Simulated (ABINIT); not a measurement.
# Sn (Fd-3m) in ABINIT: a series of runs, part 2 of 2

ABINIT 10.8.3 (patched build). Earlier steps stand in the parts before.

**4. Equation of state, PBEsol**

run.abi

```
# Datasets: one volume each
ndtset 7
getwfk -1
scalecart1 3*0.9795861087
scalecart2 3*0.9864848297
scalecart3 3*0.9932883884
scalecart4 3*1.0000000000
scalecart5 3*1.0066227096
scalecart6 3*1.0131594038
scalecart7 3*1.0196128224

# Pseudopotentials
pp_dirpath "./"
pseudos "Sn.GGA_PBE-JTH_sp.xml"

# Structure
acell 3*1.0
rprim
     0.0000000000     6.1101323590     6.1101323590
     6.1101323590     0.0000000000     6.1101323590
     6.1101323590     6.1101323590     0.0000000000
ntypat 1
znucl 50
natom 2
typat 1 1
xred
     0.7500000000     0.7500000000     0.7500000000
     0.5000000000     0.5000000000     0.5000000000

# Plane-wave basis
ecut 15.0
pawecutdg 30.0

# k points
kptopt 1
ngkpt 7 7 7
nshiftk 1
shiftk 0.0 0.0 0.0

# Exchange and correlation
ixc -116133

# Bands and occupations
nband 8
occopt 3
tsmear 0.00183747

# SCF cycle
nstep 100
tolvrs 1.0e-9

# Output
iomode 3
prtwf 1
prtden 0
prteig 0
prtebands 0
enunit 1
```

Potentials or basis: JTH PAW PBE v2.0 sp.

Run with:

```
abinit run.abi > log 2>&1
```

run.abo:

```text
.Version 10.8.3 of ABINIT
 DATASET    1 : space group Fd -3 m (#227); Bravais cF (face-center cubic)
================================================================================
 Values of the parameters that define the memory need for DATASET  1.
     intxc =       0    ionmov =       0      iscf =      17    lmnmax =      13
     lnmax =       5     mgfft =      30  mpssoang =       3    mqgrid =    3001
     natom =       2  nloc_mem =       2    nspden =       1   nspinor =       1
    nsppol =       1      nsym =      48    n1xccc =       1    ntypat =       1
    occopt =       3   xclevel =       2
       mpw =        1209          nfft =       27000          nkpt =          20
 PAW method is used; the additional fine FFT grid is defined by:
   mgfftf=        45    nfftf =     91125
================================================================================
================================================================================
[... 71 lines left out ...]
 DATASET    7 : space group Fd -3 m (#227); Bravais cF (face-center cubic)
================================================================================
 Values of the parameters that define the memory need for DATASET  7.
     intxc =       0    ionmov =       0      iscf =      17    lmnmax =      13
     lnmax =       5     mgfft =      32  mpssoang =       3    mqgrid =    3001
     natom =       2  nloc_mem =       2    nspden =       1   nspinor =       1
    nsppol =       1      nsym =      48    n1xccc =       1    ntypat =       1
    occopt =       3   xclevel =       2
       mpw =        1356          nfft =       32768          nkpt =          20
 PAW method is used; the additional fine FFT grid is defined by:
   mgfftf=        45    nfftf =     91125
================================================================================
================================================================================

--------------------------------------------------------------------------------
------------- Echo of variables that govern the present computation ------------
--------------------------------------------------------------------------------
 -outvars: echo values of preprocessed input variables --------
            acell      1.0000000000E+00  1.0000000000E+00  1.0000000000E+00 Bohr
              amu      1.18710000E+02
             ecut      1.50000000E+01 Hartree
           enunit           1
           getwfk          -1
              ixc     -116133
           jdtset        1    2    3    4    5    6    7
[... 135 lines left out ...]
 Spheres core radius: rc_sph= 2.70161971
 Shapefunction is SIN type: shapef(r)=[sin(pi*r/rshp)/(pi*r/rshp)]**2
 Radius for shape functions =  2.11181860
 Compensation charge density is not taken into account in XC energy/potential

   4.48631828E+02                                ecore*ucvol(ha*bohr**3)
--------------------------------------------------------------------------------

[... 1179 lines left out ...]
-Cartesian components of stress tensor (GPa)         [Pressure= -7.5174E-01 GPa]
- sigma(1 1)=  7.51736518E-01  sigma(3 2)=  0.00000000E+00
- sigma(2 2)=  7.51736518E-01  sigma(3 1)=  0.00000000E+00
- sigma(3 3)=  7.51736518E-01  sigma(2 1)=  0.00000000E+00

== END DATASET(S) ==============================================================
================================================================================

 -outvars: echo values of variables after computation  --------
            acell      1.0000000000E+00  1.0000000000E+00  1.0000000000E+00 Bohr
           etotal1    -7.2217486990E+00
           etotal2    -7.2232091614E+00
           etotal3    -7.2242785805E+00
           etotal4    -7.2249979171E+00
           etotal5    -7.2254044926E+00
           etotal6    -7.2255339182E+00
           etotal7    -7.2254158562E+00
            fcart1     1.7994753044E-28 -1.2577513831E-45 -1.7994753044E-28
                      -1.7994753044E-28  1.2577513831E-45  1.7994753044E-28
            fcart2     0.0000000000E+00  0.0000000000E+00  0.0000000000E+00
                       0.0000000000E+00  0.0000000000E+00  0.0000000000E+00
            fcart3     4.4366294616E-29 -4.4366294616E-29  4.4366294616E-29
                      -4.4366294616E-29  4.4366294616E-29 -4.4366294616E-29
            fcart4    -5.6051938573E-45  4.4068525278E-29 -8.8137050556E-29
                       0.0000000000E+00 -4.4068525278E-29  8.8137050556E-29
            fcart5     1.3133577712E-28 -4.3778592374E-29 -4.3778592374E-29
                      -1.3133577712E-28  4.3778592374E-29  4.3778592374E-29
[... 38 lines left out ...]
                       0.0000000000E+00  0.0000000000E+00  0.0000000000E+00
           xangst1     4.7510065341E+00  4.7510065341E+00  4.7510065341E+00
                       3.1673376894E+00  3.1673376894E+00  3.1673376894E+00
           xangst2     4.7844654289E+00  4.7844654289E+00  4.7844654289E+00
                       3.1896436192E+00  3.1896436192E+00  3.1896436192E+00
           xangst3     4.8174627851E+00  4.8174627851E+00  4.8174627851E+00
                       3.2116418568E+00  3.2116418568E+00  3.2116418568E+00
           xangst4     4.8500141967E+00  4.8500141967E+00  4.8500141967E+00
                       3.2333427978E+00  3.2333427978E+00  3.2333427978E+00
           xangst5     4.8821344323E+00  4.8821344323E+00  4.8821344323E+00
                       3.2547562882E+00  3.2547562882E+00  3.2547562882E+00
           xangst6     4.9138374919E+00  4.9138374919E+00  4.9138374919E+00
                       3.2758916613E+00  3.2758916613E+00  3.2758916613E+00
           xangst7     4.9451366638E+00  4.9451366638E+00  4.9451366638E+00
                       3.2967577758E+00  3.2967577758E+00  3.2967577758E+00
             xred      7.5000000000E-01  7.5000000000E-01  7.5000000000E-01
                       5.0000000000E-01  5.0000000000E-01  5.0000000000E-01
 Calculation completed.
```

Results:

| Property | Result |
| --- | --- |
| Equilibrium volume | 35.16 Å³/atom |
| Bulk modulus | 42 GPa |
| Pressure derivative of the bulk modulus | 4.9 |

Energy against volume, from the lowest point:
```
volume (Å³/atom)  energy (meV/atom)
          31.775              51.50
          32.451              31.63
          33.127              17.08
          33.803               7.29
          34.479               1.76
          35.155               0.00
          35.831               1.61
```

Caveat: the cutoff is too short for stress, so the log's stress isn't used; pressures at fixed basis lie under the slope of the energies; the PAW data sets were made with another functional, which shifts forces and pressure a little; this set keeps more shells in the core, which shifts pressures and gaps; the atomic spheres overlap. Zero-point motion and thermal expansion aren't in these numbers.

**5. Band structure, SCAN**

run.abi

```
# Datasets: ground state, then fixed potential
ndtset 2

# Pseudopotentials
pp_dirpath "./"
pseudos "Sn.GGA_PBE-JTH_sp.xml"

# Structure
acell 4.5726372396 4.5726372396 4.5726372396 Angstrom
rprim
     0.0000000000     0.7071067812     0.7071067812
     0.7071067812     0.0000000000     0.7071067812
     0.7071067812     0.7071067812     0.0000000000
ntypat 1
znucl 50
natom 2
typat 1 1
xred
     0.7500000000     0.7500000000     0.7500000000
     0.5000000000     0.5000000000     0.5000000000

# Plane-wave basis
ecut 18.0
pawecutdg 36.0

# Exchange and correlation
ixc -263267
usekden 1
pawxcdev 0

# Bands and occupations
occopt 3
tsmear 0.00183747

# SCF cycle
nstep 100

# Output
iomode 3
prtwf 0
prteig 0
prtebands 0
enunit 1
prtden1 1
prtkden1 1

# Dataset 1
kptopt1 1
ngkpt1 7 7 7
nshiftk1 1
shiftk1 0.0 0.0 0.0
nband1 8
tolvrs1 1.0e-7

# Dataset 2: bands along G-X-W-K-G-L-U-W-L-K
iscf2 -2
getden2 1
getkden2 1
nband2 12
nbdbuf2 2
tolwfr2 1.0e-12
kptopt2 -9
ndivsm2 6
prteig2 1
prtvol2 -3
kptbounds2
     0.0000000000     0.0000000000     0.0000000000
     0.5000000000     0.0000000000     0.5000000000
     0.5000000000     0.2500000000     0.7500000000
     0.3750000000     0.3750000000     0.7500000000
     0.0000000000     0.0000000000     0.0000000000
     0.5000000000     0.5000000000     0.5000000000
     0.6250000000     0.2500000000     0.6250000000
     0.5000000000     0.2500000000     0.7500000000
     0.5000000000     0.5000000000     0.5000000000
     0.3750000000     0.3750000000     0.7500000000
```

Run with:

```
abinit run.abi > log 2>&1
```

The run converged. Its results:

- Free energy: 925.6761 eV
- Band gap on the k mesh: none (metal or under the smearing width)

Levels at the corners of the path, in eV from the Fermi level:
```
point  band 2  band 3  band 4  band 5  band 6  band 7
    Γ   -0.60    0.17    0.17    0.17    2.18    2.18
    X   -7.87   -2.59   -2.59    0.87    0.87    8.09
    W   -7.81   -3.20   -3.20    3.61    3.61    4.32
    K   -7.36   -3.55   -2.21    1.17    3.57    6.09
    Γ   -0.60    0.17    0.17    0.17    2.18    2.18
    L   -6.60   -1.15   -1.15    0.02    3.35    3.35
    U   -7.36   -3.55   -2.21    1.17    3.57    6.09
    W   -7.81   -3.20   -3.20    3.61    3.61    4.32
    L   -6.60   -1.15   -1.15    0.02    3.35    3.35
    K   -7.36   -3.55   -2.21    1.17    3.57    6.09
```

Caveat: the cutoff is too short for stress, so the log's stress isn't used; totals of a meta-GGA on PAW files have another zero than those of a GGA; the PAW data sets were made with another functional, which shifts forces and pressure a little; spin-orbit coupling is left out, which moves the levels of the heavy elements; this set keeps more shells in the core, which shifts pressures and gaps; the atomic spheres overlap.

**6. The runs side by side**

```csv
task,level,potentials or basis,cutoff (eV),fine-grid cutoff,gap on the mesh (eV)
equation of state,revPBE,JTH PAW PBE v2.0,408,816.342 eV,-
band structure,rSCAN,JTH PAW PBE v2.0 sp,490,979.61 eV,none
equation of state,PBEsol,JTH PAW PBE v2.0 sp,408,816.342 eV,-
band structure,SCAN,JTH PAW PBE v2.0 sp,490,979.61 eV,none
```

Alike in all rows: no spin polarisation; cell as given; k mesh 7 × 7 × 7; smearing fermi-dirac 0.05 eV.

Caveats: the PAW data sets were made with another functional, which shifts forces and pressure a little; this set keeps more shells in the core, which shifts pressures and gaps (some runs); the atomic spheres overlap (some runs); pressures at fixed basis lie under the slope of the energies (some runs); totals of a meta-GGA on PAW files have another zero than those of a GGA (some runs); spin-orbit coupling is left out, which moves the levels of the heavy elements (some runs); the minimum lies near or beyond the end of the volumes run (some runs).

Total energies depend on the potentials used, so only differences within one code and one set of settings carry meaning.
